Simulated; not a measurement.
Run this with the Python package of the program (0.2.0) and show what comes out.

`convert_srlanbzno6.py`
```python
"""Write the input file for SrLaNbZnO6 without running it."""

import dft as az
from ase import Atoms

FUNCTIONAL = "LDA"
OCCUPATIONS = "Fixed"


def main() -> None:
    atoms = Atoms(
        ["Sr", "La", "Nb", "Zn", "O", "O", "O", "O", "O", "O"],
        scaled_positions=[
            [0.75, 0.75, 0.75],
            [0.25, 0.25, 0.25],
            [0.5, 0.5, 0.5],
            [0.0, 0.0, 0.0],
            [0.7461, 0.2539, 0.2539],
            [0.7461, 0.2539, 0.7461],
            [0.2539, 0.2539, 0.7461],
            [0.7461, 0.7461, 0.2539],
            [0.2539, 0.7461, 0.2539],
            [0.2539, 0.7461, 0.7461],
        ],
        cell=[
            [0.0, 4.04537, 4.04537],
            [4.04537, 0.0, 4.04537],
            [4.04537, 4.04537, 0.0],
        ],
        pbc=True,
    )
    structure = az.Crystal.from_ase(atoms)

    calculation = (
        structure.calculation()
        .functional(FUNCTIONAL)
        .kpoints(4)  # symmetry reduces this mesh to its irreducible points
        .occupations(OCCUPATIONS)
        .elastic("clamped_ion")
    )
    print(calculation.to_yaml(atoms="all"))


if __name__ == "__main__":
    main()
```

```console
$ python convert_srlanbzno6.py
crystal:
  lattice:
    - [0.0, 4.04537, 4.04537]
    - [4.04537, 0.0, 4.04537]
    - [4.04537, 4.04537, 0.0]
  atoms:
    - { symbol: Sr, position: [0.75, 0.75, 0.75] }
    - { symbol: La, position: [0.25, 0.25, 0.25] }
    - { symbol: Nb, position: [0.5, 0.5, 0.5] }
    - { symbol: Zn, position: [0.0, 0.0, 0.0] }
    - { symbol: O, position: [0.7461, 0.2539, 0.2539] }
    - { symbol: O, position: [0.7461, 0.2539, 0.7461] }
    - { symbol: O, position: [0.2539, 0.2539, 0.7461] }
    - { symbol: O, position: [0.7461, 0.7461, 0.2539] }
    - { symbol: O, position: [0.2539, 0.7461, 0.2539] }
    - { symbol: O, position: [0.2539, 0.7461, 0.7461] }
kpoints:
  mp_grid:
    grid: [4, 4, 4]
hamiltonian:
  xc: lda
scf:
  occupations:
    method: fixed
elastic:
  mode: clamped_ion
```

The input is only written out: it wasn't run, and its settings aren't tested. The structure comes from a database and needn't be a stable phase.

Timing: the run behind this (10 atoms in its input) took 0.3 s (wall time) on one thread of Intel Xeon 6975P-C (Granite Rapids). The host was shared, so the time is rough. The program was a development build.
